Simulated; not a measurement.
Input and command of a calculation (plane waves; scalar-relativistic PAW potentials unless the input names others):

```yaml
crystal:
  lattice:
    - [0.0, 1.46430478, 1.39287528]
    - [1.46430478, 0.0, 1.39287528]
    - [1.46430478, 1.46430478, 0.0]
  atoms:
    - { symbol: C, position: [0.5, 0.5, 0.5] }
    - { symbol: C, position: [0.75, 0.75, 0.75] }
basis:
  ecutwfc: 420
kpoints:
  mp_grid: { grid: [12, 12, 12] }
hamiltonian:
  xc: pbe
scf:
  occupations: { method: gaussian, width: 0.05 }
  max_iter: 80
output:
  forces: true
  eigenvalues: true
  stress: true
```

```bash
dft run input.yaml --threads 2 --pin off --max-ram 5120MiB --backend cpu --events-out ev --progress --plain --runs-dir out
```

Abridged log:
```
Basis set: ecut = 420 eV, 113 PW (Γ), exchange–correlation on 30×30×30 points (8 copies of the dense FFT grid, shifted against one another)
Bands: 8, of which v1, the nominal top of the filled ones, is band 4 counted from 1 (3 counted from 0)
Symmetry: 16 space group operations
k-points: 163 of 1728
SCF iter   1: F=—  HF=-492.618027 eV  |F-HF|=—  |Δ(HF+E_count)|=         —  Δρ=9.83e-2  dr2=3.52e-1  ethr=1.77e-3  ⟨swp⟩=5.0  Hψ=8799  notcnv=0
SCF iter   2: F=—  HF=-492.554575 eV  |F-HF|=—  |Δ(HF+E_count)|=   6.35e-2  Δρ=3.84e-2  dr2=5.42e-2  ethr=1.77e-3  ⟨swp⟩=3.0  Hψ=3911  notcnv=0
SCF iter   3: F=—  HF=-492.549542 eV  |F-HF|=—  |Δ(HF+E_count)|=   5.03e-3  Δρ=3.76e-3  dr2=1.90e-4  ethr=6.77e-4  ⟨swp⟩=3.0  Hψ=2601  notcnv=0
SCF iter   4: F=—  HF=-492.549896 eV  |F-HF|=—  |Δ(HF+E_count)|=   3.54e-4  Δρ=3.32e-4  dr2=3.97e-6  ethr=2.38e-6  ⟨swp⟩=2.5  Hψ=1706  notcnv=0
SCF iter   5: F=—  HF=-492.549897 eV  |F-HF|=—  |Δ(HF+E_count)|=   1.45e-6  Δρ=2.64e-5  dr2=7.24e-9  ethr=4.96e-8  ⟨swp⟩=2.6  Hψ=1976  notcnv=0
SCF iter   6: F=-492.549897 eV  HF=-492.549897 eV  |F-HF|=2.42e-11  |Δ(HF+E_count)|=   1.77e-8  Δρ=2.17e-6  dr2=1.64e-10  ethr=9.05e-11  ⟨swp⟩=3.1  Hψ=6480  notcnv=0
SCF 1 converged in 6 iterations: F = -492.549897 eV  dr2 = 1.64e-10
SCF converged after 6 iterations
Free energy (F): -492.549897 eV
Harris-Foulkes:  -492.549897 eV  (|F-HF|=2.42e-11)
Internal energy: -492.549897 eV  (E = F + TS)
E sigma→0 (E₀):  -492.549897 eV
Fermi energy:    31.036936 eV
--- Forces (eV/Å), atoms counted from 1 ---
  atom   1  C      0.00000000     0.00000000     0.00000000
  atom   2  C      0.00000000     0.00000000     0.00000000
--- Stress (GPa, compression-positive) ---
      845.895554       0.000000       0.000000
        0.000000     845.895554       0.000000
        0.000000       0.000000     917.293289
  P = ⅓ Tr σ = 869.6948 GPa (8696.948 kbar)
```

Task: The run was meant for a cell not far from equilibrium. Find the fault.

Result: The fault is a lattice far too small (lattice vectors times 0.800). Setting it back cures it. The run converged all the same, with an energy at zero smearing 4.5 eV/atom above the reference's, pressure 869.69 GPa, largest force 0.000 eV/Å, gap on the mesh 4.05 eV, so convergence alone doesn't show that an input is right. A reference run of the cell with lattice vectors 0.0000 1.8304 1.7411; 1.8304 0.0000 1.7411; 1.8304 1.8304 0.0000 Å and the atoms in their places converged with pressure -9.85 GPa, largest force 0.000 eV/Å, gap on the mesh 2.88 eV.

The run took 1.6 s on 2 threads of Intel(R) Xeon(R) Processor @ 2.50GHz (Skylake/Cascade Lake), on a shared host, peak memory 0.27 GiB.